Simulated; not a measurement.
# AlIr (Pm-3m): reference runs

How does AlIr come out in PBE? The cell is run as given and disturbed.

Program: an electronic-structure code. These are calculated values, not measurements. Logs are shortened: lines on timing, memory, paths and dates and some standing lists are left out, and cuts for length are marked.

### 1 Starting point

Symmetry: Pm-3m, No. 221, cubic system. Conventional cell: a = 2.995 Å, b = 2.995 Å, c = 2.995 Å, α = 90.00°, β = 90.00°, γ = 90.00°. Ir (site symmetry m-3m) is surrounded by 8 Al at 2.59 Å. Al (site symmetry m-3m) has 8 Ir at 2.59 Å as nearest neighbours.

The cell comes from a database or a generator and needn't be the stable form of this composition.

### 2 Single point, PBE

Contents of input.yaml:

```yaml
crystal:
  lattice:
    - [2.99455485, 0.0, 0.0]
    - [0.0, 2.99455485, 0.0]
    - [0.0, 0.0, 2.99455485]
  atoms:
    - { symbol: Ir, position: [0.5, 0.5, 0.5] }
    - { symbol: Al, position: [0.0, 0.0, 0.0] }
hamiltonian:
  xc: pbe
  pseudopotentials: { kind: paw }
kpoints:
  mp_grid: { grid: [9, 9, 9] }
scf:
  occupations: { method: fermi_dirac, width: 0.05 }
output:
  forces: true
  stress: true
  eigenvalues: true
```

Potentials or basis: built-in PAW.

Run with:

```bash
$ dft run input.yaml --threads 2 --pin off --max-ram 5120MiB --backend cpu --events-out ev --progress --plain --runs-dir out
```

What it wrote:

```text
Warning: RAYON_NUM_THREADS=2 ignored (pool sized by the plan → 2); use --threads N
Engine: dft, x86_64-unknown-linux-gnu
Pseudopotentials: kind: paw
Pseudopotential: Ir, paw, valence charge 17, recommended cutoff 420 eV (normal), Ir.paw
Pseudopotential: Al, paw, valence charge 3, recommended cutoff 420 eV (normal), Al.paw
Functional definition: PBE
  parameter kappa = 0.804
  parameter beta = 0.06672455060314922
  exchange = pbe_x(kappa = kappa, mu = beta*pi^2/3)
  correlation = pbe_c(beta = beta)
Crystal: 2 atoms, lattice volume = 26.853 Å³
Basis set: ecut = 420 eV, 515 PW (Γ), exchange–correlation on 48×48×48 points (8 copies of the dense FFT grid, shifted against one another)
Bands: 14, of which v1, the nominal top of the filled ones, is band 10 counted from 1 (9 counted from 0)
Symmetry: 48 space group operations
Space group: Pm-3m (ITA 221), of the structure as read, at distance tolerance 3.0e-5 Å
k-points: 35 of 729
Non-local potential: Ir, projectors of the file, l = 0: 3, l = 1: 2, l = 2: 2, l = 3: 1
Non-local potential: Al, projectors of the file, l = 0: 2, l = 1: 2, l = 2: 1
PAW form: soft (Blöchl's): semilocal exchange-correlation on the pseudo side does not see the compensation charge
PAW one-centre angular grid: Ir, 590 points (default); XC on 64 Gauss nodes
PAW one-centre angular grid: Al, 110 points (default); XC on 64 Gauss nodes
Initial density: superposition of atomic densities (neutral atoms: chi_scale 0, normalization atom), corrected by the library's trained network
Initial wavefunctions: pseudopotential atomic-orbital guess
Functional: x = pbe(κ = 0.804, μ = 0.2195149727645171), c = pbe(β = 0.06672455060314922)
SCF iter   1: F=—  HF=-12474.660670 eV  |F-HF|=—  |Δ(HF+E_count)|=         —  Δρ=3.08e-3  dr2=8.36e-4  ethr=1.77e-3  ⟨swp⟩=4.4  Hψ=2322  notcnv=0
preconditioner: auto → none  [insulator: Δε(μ)=0.139 eV  Ē_g=9.666 eV  σ=0.050 eV  W_gap=0.57  n_scr=6 (ndim 8)  ℏωp=24.8 eV  f_vac=0.000  D(μ)=0.46/eV (n_scr^D=0)  ε∞_Penn≈7.6]
SCF iter   2: F=—  HF=-12474.661166 eV  |F-HF|=—  |Δ(HF+E_count)|=   4.96e-4  Δρ=1.53e-3  dr2=1.72e-4  ethr=4.18e-6  ⟨swp⟩=2.1  Hψ=971  notcnv=0
SCF iter   3: F=—  HF=-12474.661246 eV  |F-HF|=—  |Δ(HF+E_count)|=   7.98e-5  Δρ=1.07e-4  dr2=1.58e-6  ethr=8.59e-7  ⟨swp⟩=2.1  Hψ=648  notcnv=0
SCF iter   4: F=—  HF=-12474.661231 eV  |F-HF|=—  |Δ(HF+E_count)|=   1.44e-5  Δρ=2.73e-5  dr2=4.74e-8  ethr=7.91e-9  ⟨swp⟩=2.5  Hψ=780  notcnv=0
iter 5 did not close the SCF: its close was put off for the readings that it lacked (scf_convergence_deferred on its scf_iter line)
SCF iter   5: F=-12474.661231 eV  HF=-12474.661231 eV  |F-HF|=5.09e-10  |Δ(HF+E_count)|=   3.78e-8  Δρ=3.84e-6  dr2=1.72e-9  ethr=2.37e-10  ⟨swp⟩=2.3  Hψ=725  notcnv=0
SCF iter   6: F=-12474.661231 eV  HF=-12474.661231 eV  |F-HF|=1.64e-11  |Δ(HF+E_count)|=   1.18e-9  Δρ=4.76e-7  dr2=2.32e-11  ethr=8.59e-12  ⟨swp⟩=1.9  Hψ=1443  notcnv=0
SCF 1 converged in 6 iterations: F = -12474.661231 eV  dr2 = 2.32e-11
SCF converged after 6 iterations
Free energy (F): -12474.661231 eV
Harris-Foulkes:  -12474.661231 eV  (|F-HF|=1.64e-11)
Internal energy: -12474.657376 eV  (E = F + TS)
E sigma→0 (E₀):  -12474.659304 eV
Entropy (-TS):   -0.003855 eV (-1.928 meV/atom)
Fermi energy:    18.927709 eV
--- Per-component energies (eV) ---
  E_band       = -160.650084
  E_kinetic    = 652.378717
  E_local      = -1629.874081  (includes V_loc(G=0)·N_el)
  E_nonlocal   = 82.333948
  E_hartree    = 651.647087
  E_xc         = -310.356686
  E_vxc        = -332.563495  (∫ρ·V_xc dr)
  E_paw        = -9691.245403  (= ΣΔE_a)
  E_vpaw       = -236.219536  (= ΣTr[D̂ρ^β])
  E_aug_tail   = 0.000060  (compensation charges beyond the density's cutoff)
  E_ewald      = -2229.541019
  E_smearing   = -0.003855  (= −TS)
  E_closure    = -0.000000  (closes the sum)
  Σ components = -12474.661231   (vs F -12474.661231, Δ=0.00e0)
--- Forces (eV/Å), atoms counted from 1 ---
  atom   1  Ir     0.00000000    -0.00000000     0.00000000
  atom   2  Al    -0.00000000     0.00000000     0.00000000
  max |Σ_I F_I| component: 1.36e-28 eV/Å
--- Stress (GPa, compression-positive) ---
        4.893601       0.000000       0.000000
        0.000000       4.893601       0.000000
        0.000000       0.000000       4.893601
  P = ⅓ Tr σ = 4.8936 GPa (48.936 kbar)
--- Band table (eV; the first three rows and the last of 35) ---
  k-point 0: bands = ["-73.7284", "-30.5941", "-30.5941", "-30.5941", "6.7064", "13.1341", "13.1341", "17.1709", "17.1709", "17.1709", "23.2105", "23.2105", "23.2105", "28.8079"]
  k-point 1: bands = ["-73.7277", "-30.6127", "-30.5926", "-30.5926", "6.9553", "13.2152", "13.2280", "16.8620", "16.8620", "17.2027", "22.1185", "23.7018", "23.7018", "28.1761"]
  k-point 2: bands = ["-73.7261", "-30.6597", "-30.5889", "-30.5889", "7.6717", "13.3388", "13.4318", "16.2154", "16.2154", "17.2847", "20.3915", "24.8901", "24.8901", "26.8590"]
  k-point 34: bands = ["-73.7125", "-30.7151", "-30.7149", "-30.7149", "12.1100", "12.3205", "12.3205", "18.2881", "18.2881", "19.7176", "20.3460", "21.4692", "21.4692", "25.9882"]
```

Run time: 0.83 s. Hardware: 2 threads of Intel Xeon at 2.70GHz, shared host; peak memory 0.31 GiB.

Results:

* Free energy: -12474.6612 eV
* Pressure: 4.9 GPa
* Band gap on the k mesh: none (metal or under the smearing width)

The run has no spin-orbit coupling, so splittings on Ir are missing.

### 3 Single point, PBE (atoms moved at random, drawn with an rms of 0.05 Å)

Edit input.yaml of step 2 so:

```diff
@@ -6,4 +6,4 @@
   atoms:
-    - { symbol: Ir, position: [0.5, 0.5, 0.5] }
-    - { symbol: Al, position: [0.0, 0.0, 0.0] }
+    - { symbol: Ir, position: [0.513149, 0.503539, 0.486059] }
+    - { symbol: Al, position: [0.013663, -0.000396, 0.000451] }
 hamiltonian:
```

Potentials or basis: built-in PAW.

Run with:

```bash
$ dft run input.yaml --threads 2 --pin off --max-ram 5120MiB --backend cpu --events-out ev --progress --plain --runs-dir out
```

What it wrote:

```text
Warning: RAYON_NUM_THREADS=2 ignored (pool sized by the plan → 2); use --threads N
[... 9 set-up lines as earlier in the session ...]
Crystal: 2 atoms, lattice volume = 26.853 Å³
Basis set: ecut = 420 eV, 515 PW (Γ), exchange–correlation on 48×48×48 points (8 copies of the dense FFT grid, shifted against one another)
Bands: 14, of which v1, the nominal top of the filled ones, is band 10 counted from 1 (9 counted from 0)
Symmetry: 1 space group operations
Space group: P1 (ITA 1), of the structure as read, at distance tolerance 3.0e-5 Å
k-points: 365 of 729 (time reversal used)
[... 8 set-up lines as earlier in the session ...]
SCF iter   1: F=—  HF=-12474.653238 eV  |F-HF|=—  |Δ(HF+E_count)|=         —  Δρ=3.09e-3  dr2=8.37e-4  ethr=1.77e-3  ⟨swp⟩=4.4  Hψ=24183  notcnv=0
preconditioner: auto → none  [insulator: Δε(μ)=0.139 eV  Ē_g=9.667 eV  σ=0.050 eV  W_gap=0.57  n_scr=6 (ndim 8)  ℏωp=24.8 eV  f_vac=0.000  D(μ)=0.45/eV (n_scr^D=0)  ε∞_Penn≈7.6]
SCF iter   2: F=—  HF=-12474.653729 eV  |F-HF|=—  |Δ(HF+E_count)|=   4.91e-4  Δρ=1.53e-3  dr2=1.72e-4  ethr=4.19e-6  ⟨swp⟩=2.0  Hψ=10088  notcnv=0
SCF iter   3: F=—  HF=-12474.653811 eV  |F-HF|=—  |Δ(HF+E_count)|=   8.15e-5  Δρ=1.08e-4  dr2=1.69e-6  ethr=8.61e-7  ⟨swp⟩=2.1  Hψ=6982  notcnv=0
SCF iter   4: F=—  HF=-12474.653802 eV  |F-HF|=—  |Δ(HF+E_count)|=   9.03e-6  Δρ=2.83e-5  dr2=6.49e-8  ethr=8.43e-9  ⟨swp⟩=2.6  Hψ=8077  notcnv=0
iter 5 did not close the SCF: its close was put off for the readings that it lacked (scf_convergence_deferred on its scf_iter line)
SCF iter   5: F=-12474.653802 eV  HF=-12474.653802 eV  |F-HF|=4.70e-9  |Δ(HF+E_count)|=   3.67e-8  Δρ=6.70e-6  dr2=1.01e-8  ethr=3.25e-10  ⟨swp⟩=2.0  Hψ=7409  notcnv=0
SCF iter   6: F=-12474.653802 eV  HF=-12474.653802 eV  |F-HF|=5.28e-11  |Δ(HF+E_count)|=   1.03e-9  Δρ=1.26e-6  dr2=2.75e-10  ethr=5.04e-11  ⟨swp⟩=2.1  Hψ=16058  notcnv=0
SCF 1 converged in 6 iterations: F = -12474.653802 eV  dr2 = 2.75e-10
SCF converged after 6 iterations
Free energy (F): -12474.653802 eV
Harris-Foulkes:  -12474.653802 eV  (|F-HF|=5.28e-11)
Internal energy: -12474.649958 eV  (E = F + TS)
E sigma→0 (E₀):  -12474.651880 eV
Entropy (-TS):   -0.003843 eV (-1.922 meV/atom)
Fermi energy:    18.926489 eV
--- Per-component energies (eV) ---
  E_band       = -160.670147
  E_kinetic    = 652.408261
  E_local      = -1630.099965  (includes V_loc(G=0)·N_el)
  E_nonlocal   = 82.348677
  E_hartree    = 651.736868
  E_xc         = -310.364592
  E_vxc        = -332.573327  (∫ρ·V_xc dr)
  E_paw        = -9691.252675  (= ΣΔE_a)
  E_vpaw       = -236.227939  (= ΣTr[D̂ρ^β])
  E_aug_tail   = 0.000060  (compensation charges beyond the density's cutoff)
  E_ewald      = -2229.426594
  E_smearing   = -0.003843  (= −TS)
  E_closure    = 0.000000  (closes the sum)
  Σ components = -12474.653802   (vs F -12474.653802, Δ=0.00e0)
--- Forces (eV/Å), atoms counted from 1 ---
  atom   1  Ir     0.01152466    -0.08818545     0.32054028
  atom   2  Al    -0.01152446     0.08818327    -0.32053243
  max |Σ_I F_I| component: 7.85e-6 eV/Å
--- Stress (GPa, compression-positive) ---
        5.107059      -0.003713       0.013503
       -0.003713       5.099612      -0.103320
        0.013503      -0.103320       5.006922
  P = ⅓ Tr σ = 5.0712 GPa (50.712 kbar)
--- Band table (eV; the first three rows and the last of 365) ---
  k-point 0: bands = ["-73.7287", "-30.5953", "-30.5952", "-30.5940", "6.7067", "13.1304", "13.1325", "17.1658", "17.1697", "17.1701", "23.2122", "23.2130", "23.2155", "28.8098"]
  k-point 1: bands = ["-73.7281", "-30.6126", "-30.5938", "-30.5937", "6.9555", "13.2115", "13.2264", "16.8609", "16.8612", "17.1983", "22.1212", "23.7038", "23.7043", "28.1813"]
  k-point 2: bands = ["-73.7264", "-30.6595", "-30.5900", "-30.5899", "7.6715", "13.3376", "13.4278", "16.2147", "16.2151", "17.2802", "20.3935", "24.8910", "24.8914", "26.8644"]
  k-point 364: bands = ["-73.7221", "-30.7440", "-30.5993", "-30.5980", "10.4622", "11.9770", "14.1533", "14.8146", "15.8345", "16.8963", "19.2993", "25.2351", "26.3219", "27.6540"]
```

It took 6.4 s on 2 threads of Intel Xeon at 2.70GHz, shared host; peak memory 0.47 GiB.

What came out:

```
Free energy            : -12474.6538 eV
Pressure               : 5.1 GPa
Largest force          : 0.333 eV/Å
Band gap on the k mesh : none (metal or under the smearing width)
```

Forces on the atoms (eV/Å):
```
Ir   0.012 -0.088  0.321
Al  -0.012  0.088 -0.321
```

Stress tensor (GPa, compression positive):
```
 5.11  0.00  0.01
 0.00  5.10 -0.10
 0.01 -0.10  5.01
```
